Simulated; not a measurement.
Trial inputs on ZrCu

The reference input for the program (plane-wave DFT with PAW):

```yaml
crystal:
  lattice:
    - [3.25266425, 0.0, 0.0]
    - [0.0, 3.25266425, 0.0]
    - [0.0, 0.0, 3.25266425]
  atoms:
    - { symbol: Zr, position: [0.5, 0.5, 0.5] }
    - { symbol: Cu, position: [0.0, 0.0, 0.0] }
basis:
  ecutwfc: 420
kpoints:
  mp_grid: { grid: [8, 8, 8] }
hamiltonian:
  xc: pbe
scf:
  occupations: { method: gaussian, width: 0.1 }
output:
  forces: true
  stress: true
  eigenvalues: true
```

Command:

```bash
dft run input.yaml --threads 1 --pin off --max-ram 1331MiB --backend cpu --events-out ev --progress --plain --runs-dir out
```

The run converges in 6 SCF iterations on 35 irreducible k-points: pressure 2.10 GPa, no gap.

Settings here are deliberately varied, not converged. Each trial's input is given as a difference from the reference's; energies are extrapolated to zero smearing where there is one, and pressure is positive in compression.

Question: Trial 1:

```diff
-basis:
-  ecutwfc: 420
+basis: {}
 hamiltonian:
+  pseudopotentials: { kind: nc }
 scf:
+  lower_state_search: standard
+  mixing: { algorithm: anderson, preconditioner: kerker }
+  max_iter: 56
```

How does this run end?

Answer: The run converges in 13 SCF iterations on 35 irreducible k-points: at 1252 eV, the cutoff that these potentials take when none is typed, pressure 2.13 GPa, no gap.

Question: Trial 2:

```diff
 basis:
-  ecutwfc: 420
+  ecutwfc: "45 Ry"
 kpoints:
-  mp_grid: { grid: [8, 8, 8] }
+  mp_grid: { grid: [2, 2, 2] }
+magnetization:
+  spin_polarized: true
+  initial_magnetization: 2.0
+  spin_locking: { lock_magnetization: hard }
```

What does the program give?

Answer: The run converges in 12 SCF iterations on 4 irreducible k-points: energy 194 meV per atom above the reference, pressure 5.78 GPa, no gap, cell moment 2.00 μB. It warns that the SCF threshold is loose for the stress.

Question: Trial 3:

```diff
 kpoints:
-  mp_grid: { grid: [8, 8, 8] }
+  mp_grid: { grid: [4, 4, 4], shift: [0.5, 0.5, 0] }
 hamiltonian:
-  xc: pbe
+  xc: blyp
 scf:
+  n_extra_bands: 8
+  convergence: { dr2_threshold: "1e-9 eV" }
+  self_checks: high
```

What does the program give?

Answer: The run converges in 8 SCF iterations on 9 irreducible k-points: pressure 7.40 GPa, no gap. It warns that the SCF threshold is loose for the stress; that the mesh lowers the symmetry.

Question: Trial 4 (volume scaled):

```diff
 crystal:
   lattice:
-    - [3.25266425, 0.0, 0.0]
-    - [0.0, 3.25266425, 0.0]
-    - [0.0, 0.0, 3.25266425]
+    - [3.326854665, 0.0, 0.0]
+    - [0.0, 3.326854665, 0.0]
+    - [0.0, 0.0, 3.326854665]
   atoms:
-    - { symbol: Zr, position: [0.5, 0.5, 0.5] }
-    - { symbol: Cu, position: [0.0, 0.0, 0.0] }
+    - { symbol: Zr, position: [0.5, 0.5, 0.5], spin: 3.0 }
+    - { symbol: Cu, position: [0.0, 0.0, 0.0], spin: -3.0 }
 hamiltonian:
-  xc: pbe
+  xc: revpbe
 scf:
+  lower_state_search: "off"
+  max_iter: 60
 output:
+  populations: true
+magnetization:
+  spin_polarized: true
```

How does this run end?

Answer: The run converges in 19 SCF iterations on 35 irreducible k-points: pressure -2.84 GPa, no gap, cell moment 0.67 μB. It warns that the starting moments were lost.

Question: Trial 5 (volume scaled):

```diff
 crystal:
   lattice:
-    - [3.25266425, 0.0, 0.0]
-    - [0.0, 3.25266425, 0.0]
-    - [0.0, 0.0, 3.25266425]
+    - [3.1003581578, 0.0, 0.0]
+    - [0.0, 3.1003581578, 0.0]
+    - [0.0, 0.0, 3.1003581578]
+  symmetry: { time_reversal: false }
 kpoints:
-  mp_grid: { grid: [8, 8, 8] }
+  mp_grid: { grid: [7, 1, 1] }
+magnetization:
+  spin_polarized: true
+  initial_magnetization: 6.0
+  spin_locking: { lock_magnetization: hard }
```

What happens?

Answer: The program refuses the input:

```text
Error: inconsistent input (crystal.symmetry.time_reversal, crystal.symmetry.detect): time_reversal: false is refused where crystal.symmetry.detect is not typed false — with detection left on, false cannot take time reversal from the run: detection, or the section that takes its place, decides whether it is kept …
```

Next try, with these keys changed back:

```diff
 crystal:
   lattice:
-    - [3.1003581578, 0.0, 0.0]
-    - [0.0, 3.1003581578, 0.0]
-    - [0.0, 0.0, 3.1003581578]
+    - [3.25266425, 0.0, 0.0]
+    - [0.0, 3.25266425, 0.0]
+    - [0.0, 0.0, 3.25266425]
```

The message stays the same; the change is kept.

Question: Trial 6:

```diff
 kpoints:
-  mp_grid: { grid: [8, 8, 8] }
+  mp_grid: { grid: [2, 2, 2] }
```

What happens?

Answer: The run converges in 7 SCF iterations on 4 irreducible k-points: energy 35.3 meV per atom below the reference, pressure -0.78 GPa, no gap.

Question: Trial 7:

```diff
+magnetization:
+  spin_polarized: true
```

What does the program give?

Answer: The run converges in 28 SCF iterations on 35 irreducible k-points: energy 1.43 meV per atom below the reference, pressure 2.17 GPa, no gap, cell moment 0.23 μB. It warns that no starting moments were given.

Question: Trial 8:

```diff
 kpoints:
-  mp_grid: { grid: [8, 8, 8] }
+  mp_grid: { grid: [2, 2, 2], shift: [0.25, 0.25, 0.25] }
 scf:
-  occupations: { method: gaussian, width: 0.1 }
+  occupations: { method: methfessel_paxton, width: 0.067 }
+  n_extra_bands: 1
 output:
-  stress: true
+  stress: false
+relax:
+  adjacent_minimum: "off"
+  f_tol: 0.007
+  max_steps: 30
+  cell: { fix: [volume] }
```

What does the program give?

Answer: The relaxation ends after 6 steps and 37 SCF iterations, 55.7 meV per atom in free energy under its start, at 17.21 Å³/atom: energy 6.61 meV per atom above the reference, pressure 1.97 GPa, no gap. It warns that the mesh lowers the symmetry.

Wall times with 2 atoms in the input, where recorded: BLYP single point, 2.2 s; PBE single point (5 runs), 1.4 to 14 s each; PBE fixed-volume relaxation, 6.9 s; revPBE single point, 14 s. They ran on one thread (processor not recorded). This isn't a like-for-like benchmark. The program was a development build.
